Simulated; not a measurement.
CdI2 with Br replacing I — gradients around a point defect

Defect: Br replacing I, neutral cell, 36 atoms; a supercell of CdI2 (space group P-3m1) built from a computed structure from the Materials Project (it need not be an observed phase), with the ions relaxed around the defect (PBE).

Space group P3m1 (No. 156); a = 8.5774, c = 21.8468 Å, γ = 120.00°.

```csv
site,Wyckoff,site symmetry,x,y,z
Cd1,3d,.m.,0.1657,0.8343,0.3342
Cd4,1c,3m.,0.6667,0.3333,0.3341
Cd5,1a,3m.,0.0000,0.0000,0.6665
Cd6,3d,.m.,0.0002,0.5001,0.6664
Cd9,3d,.m.,0.8333,0.6666,0.0003
Cd11,1b,3m.,0.3333,0.6667,0.0003
I13,1a,3m.,0.0000,0.0000,0.0795
I14,3d,.m.,0.0000,0.5000,0.0795
Br,1a,3m.,0.0000,0.0000,0.4022
I18,3d,.m.,0.0003,0.5001,0.4132
I21,3d,.m.,0.1667,0.8333,0.9211
I24,1c,3m.,0.6667,0.3333,0.9211
I25,3d,.m.,0.1665,0.8335,0.5872
I28,1c,3m.,0.6667,0.3333,0.5873
I29,3d,.m.,0.8333,0.6667,0.2551
I31,1b,3m.,0.3333,0.6667,0.2553
I33,3d,.m.,0.8333,0.6666,0.7456
I35,1b,3m.,0.3333,0.6667,0.7456
```

One atom of each set is listed.

Computed with an electronic-structure code: DFT, PBE, plane waves and PAW, scalar-relativistic, 420 eV cutoff, Γ-centred 3×3×1 k-points, Fermi–Dirac smearing 0.01 eV.

V_zz is the principal component of the electric field gradient with the largest magnitude, η = (V_xx − V_yy)/V_zz and C_Q = eQV_zz/h.

Moments used: Q(79Br) = 308.7 mb; Q(127I) = -688.2 mb. A dash for C_Q marks nuclei without such a moment.

The last gradient column comes from a run on the pure host: its own cell of 9 atoms at the same lattice, PBE, 8×8×2 k-points, ions relaxed with PBE. Small differences can come from the two k-meshes.

Task: List the sites by distance from the defect with their parameters.

Result: The run is not spin-polarised.

| site | atoms alike | distance (Å) | to the next image (Å) | V_zz (10²¹ V/m²) | η | C_Q (MHz) | V_zz (η) in the pure host |
| --- | --- | --- | --- | --- | --- | --- | --- |
| Br | 1 | 0.00 | 8.58 | -9.29 | 0.00 | -69.3 | I -5.60 (0.00) |
| Cd1 | 3 | 2.88 | 6.73 | 0.90 | 0.19 | – | 0.054 (0.00) |
| I29 | 3 | 4.06 | 7.30 | -5.25 | 0.15 | 87.4 | -5.49 (0.00) |
| I18 | 3 | 4.30 | 4.30 | -7.09 | 0.45 | 118 | -5.60 (0.00) |
| I25 | 3 | 4.74 | 7.70 | -5.56 | 0.02 | 92.5 | -5.60 (0.00) |
| Cd4 | 1 | 5.17 | 5.17 | 0.077 | 0.00 | – | 0.054 (0.00) |
| Cd5 | 1 | 5.77 | 10.34 | 0.059 | 0.00 | – | 0.054 (0.00) |
| I31 | 1 | 5.90 | 5.90 | -5.93 | 0.00 | 98.6 | -5.49 (0.00) |
| I28 | 1 | 6.39 | 6.39 | -5.59 | 0.00 | 93.0 | -5.60 (0.00) |
| I13 | 1 | 7.05 | 11.10 | -5.55 | 0.00 | 92.4 | -5.64 (0.00) |
| Cd6 | 3 | 7.19 | 7.19 | 0.063 | 0.07 | – | 0.054 (0.00) |
| I33 | 3 | 7.90 | 9.96 | -5.42 | 0.00 | 90.2 | -5.49 (0.00) |
| Cd11 | 1 | 10.08 | 10.08 | 0.062 | 0.00 | – | 0.054 (0.00) |
| I24 | 1 | 11.62 | 11.62 | -5.57 | 0.00 | 92.7 | -5.64 (0.00) |

The nearest sites are listed, then the nearest (where missing) and the farthest of each element: 14 of 18 sites, with |V_zz| up to 5.59 on the others.

Against the pure host, among the host's own atoms, the gradient tensor moves most on I18 at 4.30 Å, by 2.33 along its most changed direction (V_zz from -5.60 to -7.09); on I24, the farthest listed (11.62 Å), it moves by 0.07.

The impurity has 3 Cd at 2.88 Å.

The defect repeats with the cell of 36 atoms, so it feels its images. I18, Cd4, I31, I28, Cd6, Cd11 and I24 lie about as near to a second image as to the first, so V_zz and η there (zeros too) aren't those beside a lone defect. The relaxation keeps the site symmetry 3m of the start, so the impurity can move only along its axis; a start off the site could end lower. Without spin–orbit coupling the gradients at and beside I can be off by some per cent, at some sites by more.

Run times: of two timed runs behind this (inputs of 9 to 36 atoms), the shorter took 1.7 min of wall time and the longer 5.1 min, on 1 to 4 threads of Arm Neoverse V1. Launch command of the longer: `dft run input.yaml --threads 4 --pin off --max-ram 8192MiB --backend cpu --events-out ev --progress --plain --runs-dir out`. The machines were shared, so the times are rough. The program was a development build.
